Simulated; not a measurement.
# Two states of CuF2

```yaml
crystal:
  lattice:
    - [3.32746, 0.00000, 0.00000]
    - [0.00000, 4.59449, 0.00000]
    - [-2.78590, 0.00000, 4.61643]
  atoms:
    - { symbol: Cu, position: [0.00000, 0.00000, 0.00000] }
    - { symbol: Cu, position: [0.00000, 0.50000, 0.50000] }
    - { symbol: F, position: [0.25580, 0.29680, 0.29510] }
    - { symbol: F, position: [0.74420, 0.79680, 0.20490] }
    - { symbol: F, position: [0.74420, 0.70320, 0.70490] }
    - { symbol: F, position: [0.25580, 0.20320, 0.79510] }
```

Level: PBE, with U_eff = 6.54 eV on Cu d (all-electron-ortho-atomic projectors); 420 eV; 6×4×4 Γ-centred mesh; fermi-dirac occupations (width 0.1 eV); the program, fixed geometry.

State A: Cu1 up, Cu2 down (collinear spin). State B: Cu1 up, Cu2 up (collinear spin).

Task: Compare the two self-consistent states.

Result: State A is lower by 6.5 meV an atom at zero smearing.

```csv
state,free energy (meV/atom),largest moment in a small sphere (μB),net moment (μB/cell),gap on mesh (eV),pressure (GPa),largest force (eV/Å)
A,0.0,0.79,0.00,2.97,2.9,0.06
B,6.5,0.81,2.00,2.54,3.1,0.11
```

Origin: a database entry at a rescaled volume.

Run times: of two timed runs behind this (inputs of 6 atoms), the shorter took 44 s of wall time and the longer 52 s, on one thread (processor not recorded). The program was a development build.
